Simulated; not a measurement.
**Ionic part of the dielectric constant of CsH at 31 GPa, mode by mode**

The calculation used DFT PBE, scalar-relativistic, plane waves, PAW. Cutoff 420 eV, 6×6×6 k-points (Γ-centred), fixed occupations. No spin polarisation. Phonons by linear response, acoustic sum rule imposed.

Symmetry: Pm-3m, No. 221, cubic system. The conventional cell has a = 3.135 Å, b = 3.135 Å, c = 3.135 Å, α = 90.00°, β = 90.00°, γ = 90.00°. Around Cs (site symmetry m-3m) lie 8 H at 2.71 Å. H (site symmetry m-3m) has 8 Cs at 2.71 Å as nearest neighbours.

Spin–orbit coupling is left out, which matters for heavy elements. Other phases may be more stable at this pressure. The run warned that the force constants aren't converged on this k mesh, so the frequencies and all that is formed from them are rough.

The primitive cell has V = 30.81 Å³ and ε∞,xx = 5.722. Each polar mode adds Δε = (4.92064×10⁷/V)·S/ν² along x, with S its oscillator strength in e²/amu, ν in cm⁻¹ and V in Å³.

Q: From these modes, find each Δε and ε0,xx.
```
ν (cm⁻¹) S_xx (e²/amu)
   845.4          1.496
```

A:
| ν (cm⁻¹) | Δε |
| --- | --- |
| 845.4 | 3.34 |

The sum is 3.343, so ε0,xx = 9.07; the run's tensor has 9.07.

Q: Where do the longitudinal modes lie for a wave vector along x?

A: At 1064 cm⁻¹. The Lyddane–Sachs–Teller product Π(ν_LO/ν_TO)² = 1.58 matches ε0/ε∞ = 1.58.

This CsCl-type form isn't the usual stable structure of the compound at low pressure.

Time and hardware: the PBE phonon run behind this took 11 s (wall time) on one thread (processor not recorded). The program was a development build.
